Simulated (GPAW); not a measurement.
# SiO2 in GPAW: the effect of functional

SiO2:

```
Si O
1.0
     5.06109    0.00000    0.00000
    -2.53054    4.38303    0.00000
     0.00000    0.00000    5.54050
Si O
3 6
Direct
  0.50000 0.00000 0.00000
  0.50000 0.50000 0.33333
  0.00000 0.50000 0.66667
  0.41726 0.20863 0.16667
  0.79137 0.20863 0.83333
  0.20863 0.41726 0.50000
  0.58274 0.79137 0.16667
  0.20863 0.79137 0.83333
  0.79137 0.58274 0.50000
```

The cell comes from a database or a generator and needn't be the stable form of this composition.

Alike in all runs:

```yaml
Program: GPAW 26.7.0
Task: second-harmonic response
Cutoff: 650 eV
Basis: pw
k_mesh: 4 × 4 × 3
Occupations: fermi-dirac, width 0.001 eV
Spin: no spin polarisation
```

| functional | potentials or basis | gap on the mesh (eV) |
| --- | --- | --- |
| PBE | GPAW PAW data sets (gpaw-data 1.2.1) | ? |
| AM05 | PAW data sets generated in the run's folder for this functional | 5.85 |
| PBEsol | PAW data sets generated in the run's folder for this functional | 5.66 |
| RPBE | the program's PAW data sets (release 1.2.1) made for this functional | 5.99 |

Question: What does the run with functional PBE give?

Answer: gap on the mesh 5.75 eV.

Caveats: independent particles: no local fields, no excitons, no shift of the gap; the long-wavelength limit can be off by a per cent or two.

A k mesh can miss the band edges.

Time and hardware: 4 timed runs behind this (inputs of 9 atoms) took 18 min of wall time each, on one thread of Arm Neoverse V1. The hosts were shared with other jobs, which can slow a run.
